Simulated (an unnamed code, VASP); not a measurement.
Given: the input of a run of the unnamed code on InAs.

File input.yaml:

```yaml
crystal:
  lattice:
    - [4.3113997005, 0.0, 0.0]
    - [-2.1556998503, 3.7337816665, 0.0]
    - [0.0, 0.0, 7.08878558]
  atoms:
    - { symbol: In, position: [0.3333333333, 0.6666666667, 0.00058814] }
    - { symbol: In, position: [0.6666666667, 0.3333333333, 0.50058814] }
    - { symbol: As, position: [0.3333333333, 0.6666666667, 0.37491186] }
    - { symbol: As, position: [0.6666666667, 0.3333333333, 0.87491186] }
hamiltonian:
  xc: rpbe
  pseudopotentials: { kind: paw }
kpoints:
  mp_grid: { grid: [7, 7, 4] }
  band_path:
    path:
      - [[0.0, 0.0, 0.0], [0.5, 0.0, 0.0], [0.3333333333, 0.3333333333, 0.0], [0.0, 0.0, 0.0], [0.0, 0.0, 0.5], [0.5, 0.0, 0.5], [0.3333333333, 0.3333333333, 0.5], [0.0, 0.0, 0.5]]
      - [[0.5, 0.0, 0.5], [0.5, 0.0, 0.0]]
      - [[0.3333333333, 0.3333333333, 0.0], [0.3333333333, 0.3333333333, 0.5]]
    npoints: 14
scf:
  occupations: { method: fermi_dirac, width: 0.05 }
  n_extra_bands: 10
output:
  forces: true
  stress: true
  eigenvalues: true
  fatbands: false
```

Potentials or basis: unnamed-code PAW.

Run with:

```sh
$ dft run input.yaml --threads 2 --pin off --max-ram 5632MiB --backend cpu --events-out ev --progress --plain --runs-dir out
```

Problem. Translate it to VASP 6.6.1. Potentials there: VASP PAW PBE potentials, release 64 (In_d, As).

Solution. As run (the cutoff follows the program's own potentials):

The input INCAR:

```
SYSTEM = InAs
PREC = Accurate
ENCUT = 520
EDIFF = 1E-6
ISMEAR = -1
SIGMA = 0.05
LREAL = .FALSE.
LASPH = .TRUE.
NELM = 60
ALGO = Fast
ISIF = 2
LWAVE = .FALSE.
LCHARG = .FALSE.
GGA = RP
NBANDS = 26
```

The input KPOINTS:

```
regular mesh
0
G
  7 7 4
  0 0 0
```

POSCAR

```
InAs
1.0
    4.3113997005      0.0000000000      0.0000000000
   -2.1556998503      3.7337816665      0.0000000000
    0.0000000000      0.0000000000      7.0887855800
In As
2 2
Direct
    0.3333333333      0.6666666667      0.0005881400
    0.6666666667      0.3333333333      0.5005881400
    0.3333333333      0.6666666667      0.3749118600
    0.6666666667      0.3333333333      0.8749118600
```

The input KPOINTS_OPT:

```
path GMKGALHA,LM,KH
10
line-mode
reciprocal
 0.0000000000  0.0000000000  0.0000000000  G
 0.5000000000  0.0000000000  0.0000000000  M

 0.5000000000  0.0000000000  0.0000000000  M
 0.3333333333  0.3333333333  0.0000000000  K

 0.3333333333  0.3333333333  0.0000000000  K
 0.0000000000  0.0000000000  0.0000000000  G

 0.0000000000  0.0000000000  0.0000000000  G
 0.0000000000  0.0000000000  0.5000000000  A

 0.0000000000  0.0000000000  0.5000000000  A
 0.5000000000  0.0000000000  0.5000000000  L

 0.5000000000  0.0000000000  0.5000000000  L
 0.3333333333  0.3333333333  0.5000000000  H

 0.3333333333  0.3333333333  0.5000000000  H
 0.0000000000  0.0000000000  0.5000000000  A

 0.5000000000  0.0000000000  0.5000000000  L
 0.5000000000  0.0000000000  0.0000000000  M

 0.3333333333  0.3333333333  0.0000000000  K
 0.3333333333  0.3333333333  0.5000000000  H
```

Potentials or basis: VASP PAW PBE potentials, release 64 (In_d, As).

Command:

```bash
$ cat potpaw_PBE.64/In_d/POTCAR potpaw_PBE.64/As/POTCAR > POTCAR
$ mpirun -np 1 vasp_std > vasp.out
```

Both were run:

|  | VASP | unnamed code | unnamed code less VASP |
| --- | --- | --- | --- |
| gap on the k mesh at the Fermi level (eV) | none | none | - |
| pressure (GPa) | 3.7 | 3.6 | -0.07 |
| largest component of the traceless stress (GPa) | 0.06 | 0.06 | +0.002 |
| rms of the force components (eV/Å) | 0.006 | 0.006 | -0.0001 |

Atom by atom the forces differ by 0.000 eV/Å (rms over components). A gap of «none» marks a metal or a gap that the smearing closes. The functional is the same, so the differences come from potentials, cutoffs and numerics. The two sets of potentials don't hold the same shells in valence.

Caveats: spin-orbit coupling is left out, which moves the levels of the heavy elements; this crystal is a semiconductor, whose small gap the functional closes, so the metal is an error of the method; the PAW data sets were made with another functional, which shifts forces and pressure a little (VASP); the PAW data sets come from PBE, with cores solved anew for the run's functional, which leaves a small shift of forces and pressure (unnamed code).

Time and hardware:

- unnamed code: 23 s of wall time on 2 threads of an Intel Xeon at 2.5 GHz (Skylake/Cascade Lake), started by `dft run input.yaml --threads 2 --pin off --max-ram 5632MiB --backend cpu --events-out ev --progress --plain --runs-dir out`.

Each run was timed once on a shared host, so it is rough. A run may also have computed things that aren't shown. The unnamed code was a development build.
